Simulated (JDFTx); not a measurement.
# AlP in JDFTx: the effect of exact exchange share

Crystal: AlP.

```
CELL_PARAMETERS angstrom
0.00000 2.72550 2.72550
2.72550 0.00000 2.72550
2.72550 2.72550 0.00000
ATOMIC_POSITIONS crystal
P 0.75000 0.75000 0.75000
Al 0.00000 0.00000 0.00000
```

Alike in all runs:

* Program: JDFTx 1.7.0 (patched build)
* Task: single point
* Potentials or basis: PseudoDojo-SR-PBE-0.5-standard with smoothed tails
* Cutoff: 599 eV
* Density cutoff: 4789 eV
* k mesh: 3 × 3 × 3
* Occupations: fermi-dirac, width 0.05 eV
* Spin: no spin polarisation

```csv
exact exchange share,functional,gap on the mesh (eV),pressure (GPa)
0.1,PBE0 (exact-exchange share 0.1),2.76,3.6
0.2,PBE0 (exact-exchange share 0.2),?,?
0.25,PBE0 (exact-exchange share 0.25),3.71,3.0
0.3,PBE0 (exact-exchange share 0.3),4.03,2.8
0.4,PBE0 (exact-exchange share 0.4),4.67,2.4
```

**Question.** What does the run with exact exchange share 0.2 give?

**Answer.** gap on the mesh 3.39 eV; pressure 3.2 GPa.

Worked out: A straight line through the other rows of the gap on the mesh, of slope 6.37 eV per unit of exact exchange share, gives 3.39 eV, against the run's 3.39. A straight line through the other rows of the pressure, of slope -4 GPa per unit of exact exchange share, gives 3.2 GPa, against the run's 3.2.

Caveats: all runs use coarse meshes; the hybrid runs on potentials with a model core; the potentials were made for another functional, which shifts forces and pressure; an odd mesh through Γ misses points on the zone boundary, where band edges often lie; the empty levels aren't tightly converged (some runs).

Run times: 5 timed runs behind this (PBE0 single point; inputs of 2 atoms) took 2.1 to 6.2 min of wall time each (median 5.8 min), on one thread of Arm Neoverse V2. Launch command: `jdftx -c 1 -i AlP.in -o AlP.out`. The hosts were shared with other jobs.
